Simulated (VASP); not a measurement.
# MoP (P-6m2) in VASP: notebook

One crystal, MoP, is run at these levels: PBE, LDA+U, PBEsol; tasks: single point, relaxation of cell and atoms.

Everything below comes from runs of VASP 6.6.1. Logs are shortened: lines on timing, memory, paths and dates and some standing lists are left out, and cuts for length are marked.

### 1 The structure

The structure is hexagonal, space group P-6m2 (No. 187). Conventional cell: a = 3.223 Å, b = 3.223 Å, c = 3.191 Å, α = 90.00°, β = 90.00°, γ = 120.00°. Mo (site symmetry -6m2) has 6 P at 2.45 Å as nearest neighbours. P (site symmetry -6m2) is surrounded by 6 Mo at 2.45 Å.

### 2 Single point, PBE

File INCAR:

```
PREC = Accurate
ENCUT = 450
EDIFF = 1E-6
ISMEAR = 0
SIGMA = 0.02
LREAL = False
LASPH = True
NELM = 80
ALGO = Normal
ISIF = 2
LWAVE = False
LCHARG = False
GGA = PE
NBANDS = 16
```

File KPOINTS:

```
regular mesh
0
Gamma
  5 5 4
```

File POSCAR:

```
MoP
1.0
    3.2230000000      0.0000000000      0.0000000000
   -1.6115000000      2.7911998764      0.0000000000
    0.0000000000      0.0000000000      3.1910000000
Mo P
1 1
Direct
    0.0000000000      0.0000000000      0.0000000000
    0.3333333333      0.6666666667      0.5000000000
```

Potentials or basis: VASP PAW PBE potentials, release 64 (Mo_sv_GW, P_GW).

Launch:

```
$ cat potpaw_PBE.64/Mo_sv_GW/POTCAR potpaw_PBE.64/P_GW/POTCAR > POTCAR
$ mpirun -np 1 vasp_std > vasp.out
```

OUTCAR:

```text
PREC = Accurate
   ENCUT = 450
   EDIFF = 1E-6
   ISMEAR = 0
   LREAL = False
   LASPH = True
   NELM = 80
   ISIF = 2
   GGA = PE

 ion  position               nearest neighbor table
   1  0.000  0.000  0.000-   2 2.45   2 2.45   2 2.45   2 2.45   2 2.45   2 2.45
   2  0.333  0.667  0.500-   1 2.45   1 2.45   1 2.45   1 2.45   1 2.45   1 2.45

  LATTYP: Found a hexagonal cell.
 ALAT       =     3.2230000000
 C/A-ratio  =     0.9900713621

  Lattice vectors:

 A1 = (   3.2230000000,   0.0000000000,   0.0000000000)
 A2 = (  -1.6115000000,   2.7911998764,   0.0000000000)
 A3 = (   0.0000000000,   0.0000000000,   3.1910000000)

Analysis of symmetry for initial positions (statically):
=====================================================================
 Subroutine PRICEL returns:
 Original cell was already a primitive cell.

 Routine SETGRP: Setting up the symmetry group for a
 hexagonal supercell.

 Subroutine GETGRP returns: Found 12 space group operations
 (whereof 12 operations were pure point group operations)
 out of a pool of 24 trial point group operations.

The static configuration has the point symmetry D_3h.

Analysis of symmetry for dynamics (positions and initial velocities):
=====================================================================
 Subroutine PRICEL returns:
 Original cell was already a primitive cell.

 Routine SETGRP: Setting up the symmetry group for a
 hexagonal supercell.

 Subroutine GETGRP returns: Found 12 space group operations
 (whereof 12 operations were pure point group operations)
 out of a pool of 24 trial point group operations.

The dynamic configuration has the point symmetry D_3h.

 Subroutine INISYM returns: Found 12 space group operations
 (whereof 12 operations are pure point group operations),
 and found     1 'primitive' translations

----------------------------------------------------------------------------------------

                                     Primitive cell

  volume of cell :      28.7064

  direct lattice vectors                    reciprocal lattice vectors
     3.223000000  0.000000000  0.000000000     0.310269935  0.179134430  0.000000000
    -1.611500000  2.791199876  0.000000000     0.000000000  0.358268861  0.000000000
     0.000000000  0.000000000  3.191000000     0.000000000  0.000000000  0.313381385

  length of vectors
     3.223000000  3.223000000  3.191000000     0.358268861  0.358268861  0.313381385

  position of ions in fractional coordinates (direct lattice)
[... 62 lines left out ...]
   ICHARG =      2    charge: 1-file 2-atom 10-const
   ISPIN  =      1    spin polarized calculation?
   LNONCOLLINEAR =      F non collinear calculations
   LSORBIT =      F    spin-orbit coupling
   LASPH  =      T    aspherical Exc in radial PAW
   ENCUT  =  450.0 eV  33.07 Ry    5.75 a.u.   5.57  5.57  5.52*2*pi/ulx,y,z
   NELM   =     80;   NELMIN=  2; NELMDL= -5     # of ELM steps
   EDIFF  = 0.1E-05   stopping-criterion for ELM
   LREAL  =      F    real-space projection
[... 7 lines left out ...]
   TEBEG  =    0.0;   TEEND  =   0.0 temperature during run
   PSTRESS=    0.0 pullay stress
   NELECT =      19.0000    total number of electrons
   NUPDOWN=      -1.0000    fix difference up-down
   EMIN   =  10.00;   EMAX   =-10.00  energy-range for DOS
   EFERMI =   0.00;   METHOD = LEGACY
   ISMEAR =     0;   SIGMA  =   0.02  broadening in eV -4-tet -1-fermi 0-gaus
   EFERMI_NEDOS =   21; number of points for ismear=-14 and -15
   IALGO  =     38    algorithm
   IMIX   =      4    mixing-type and parameters
     AMIX     =   0.40;   BMIX     =  1.00
     AMIX_MAG =   1.60;   BMIX_MAG =  1.00
  volume/ion in A,a.u.               =      14.35        96.86
  Fermi-wavevector in a.u.,A,eV,Ry     =   1.426702  2.696076 27.694378  2.035479
  Thomas-Fermi vector in A             =   2.546951
   LORBIT       =      0    0 simple, 1 ext, 2 COOP (PROOUT), +10 PAW based schemes
   GGA     = PE    functional components
   LHFCALC =     F    Hartree Fock is set to
   AEXX    =    0.0000 exact exchange contribution
   IVDW    =     0    specifies the selected vdW correction
   LEPSILON=     F    determine dielectric tensor
   LRPA    =     F    only Hartree local field effects (RPA)
 non-spin polarized calculation
 Gauss-broadening in eV      SIGMA  =   0.02
  energy-cutoff  :      450.00
  volume of cell :       28.71
 maximum number of plane-waves:       636
 NGX is ok and might be reduce to    24
   NGX = 11   NGY = 11   NGZ = 11

 number of electron      18.9999999 magnetization

 Free energy of the ion-electron system (eV)
  ---------------------------------------------------
  ext. energy  EPLUGINS =         0.00000000
  ---------------------------------------------------
  free energy    TOTEN  =       -18.43940068 eV

  energy without entropy =      -18.43829734  energy(sigma->0) =      -18.43884901

 E-fermi :  11.6244     XC(G=0): -12.6326

 val. band max:       11.5869533972   @ k =   0.2000  -0.0000   0.0000
 cond. band min:      11.6338853207   @ k =   0.2000   0.2000   0.2500
 fundamental gap:      0.0469319235
 Fermi energy:        11.6244358509

 k-point     1 :       0.0000    0.0000    0.0000
  band No.  band energies     occupation
      1     -49.6600      2.00000
      2     -23.7527      2.00000
      3     -23.6268      2.00000
      4     -23.6268      2.00000
      5      -2.3479      2.00000
      6       7.3972      2.00000
[... 262 lines left out ...]
      3     -23.8831      2.00000
      4     -23.7461      2.00000
      5       0.6497      2.00000
      6       5.1016      2.00000
[... 8 lines left out ...]
     15      18.0295      0.00000
     16      20.3315      0.00000

------------------------ aborting loop because EDIFF is reached ----------------------------------------

  FORCE on cell =-STRESS in cart. coord.  units (eV):
  Direction    XX          YY          ZZ          XY          YZ          ZX
  --------------------------------------------------------------------------------------
  -------------------------------------------------------------------------------------
  Total        0.0932166      0.0932166      1.1350812      0.0000000      0.0000000     -0.0000000
  in kB        5.2026620      5.2026620     63.3518721      0.0000000      0.0000000     -0.0000000
  external PRESSURE =      24.5857320 kB  Pullay stress =       0.0000000 kB

 VOLUME and BASIS-vectors are now :
 -----------------------------------------------------------------------------
  energy-cutoff  :      450.00
  volume of cell :       28.71
      direct lattice vectors                 reciprocal lattice vectors
     3.223000000  0.000000000  0.000000000     0.310269935  0.179134430  0.000000000
    -1.611500000  2.791199876  0.000000000     0.000000000  0.358268861  0.000000000
     0.000000000  0.000000000  3.191000000     0.000000000  0.000000000  0.313381385

 POSITION                                       TOTAL-FORCE (eV/Angst)
 -----------------------------------------------------------------------------------
      0.00000      0.00000      0.00000         0.000000      0.000000      0.000000
     -0.00000      1.86080      1.59550        -0.000000     -0.000000      0.000000
 -----------------------------------------------------------------------------------
    total drift:                                0.000000     -0.000000      0.000000

  FREE ENERGIE OF THE ION-ELECTRON SYSTEM (eV)
  ---------------------------------------------------
  free  energy   TOTEN  =       -18.4394006795 eV

  energy  without entropy=      -18.4382973367  energy(sigma->0) =      -18.43884901
```

OSZICAR:

```text
N       E                     dE             d eps       ncg     rms          rms(c)
DAV:   1     0.119941034451E+03    0.11994E+03   -0.95639E+03   520   0.109E+03
DAV:   2    -0.115264791284E+02   -0.13147E+03   -0.12580E+03   656   0.477E+02
DAV:   3    -0.206030992587E+02   -0.90766E+01   -0.88900E+01   752   0.103E+02
DAV:   4    -0.209103036549E+02   -0.30720E+00   -0.30710E+00   712   0.193E+01
DAV:   5    -0.209139756666E+02   -0.36720E-02   -0.36717E-02   768   0.209E+00    0.888E+00
DAV:   6    -0.184902924138E+02    0.24237E+01   -0.88312E+00   808   0.343E+01    0.304E+00
DAV:   7    -0.184500865316E+02    0.40206E-01   -0.44367E-01   656   0.778E+00    0.208E+00
DAV:   8    -0.184399060059E+02    0.10181E-01   -0.52504E-02   728   0.214E+00    0.176E-01
DAV:   9    -0.184393624975E+02    0.54351E-03   -0.29794E-03   728   0.542E-01    0.734E-02
DAV:  10    -0.184394003808E+02   -0.37883E-04   -0.30060E-04   656   0.196E-01    0.204E-02
DAV:  11    -0.184394016975E+02   -0.13167E-05   -0.13942E-05   752   0.355E-02    0.696E-03
DAV:  12    -0.184394006139E+02    0.10836E-05   -0.83031E-07   512   0.109E-02    0.958E-04
DAV:  13    -0.184394006795E+02   -0.65635E-07   -0.15150E-07   456   0.640E-03
   1 F= -.18439401E+02 E0= -.18438849E+02  d E =-.110334E-02
```

Wall time 7.2 s (1 thread of Intel Xeon 6975P-C (Granite Rapids), shared host); peak memory 0.14 GiB.

Results:

- Free energy: -18.4394 eV
- Pressure: 2.5 GPa
- Band gap on the k mesh: none (metal or under the smearing width)

Caveat: the k mesh is coarse (spacing up to 0.49 Å⁻¹), so the values aren't converged.

(Continued in part 2 of 3.)
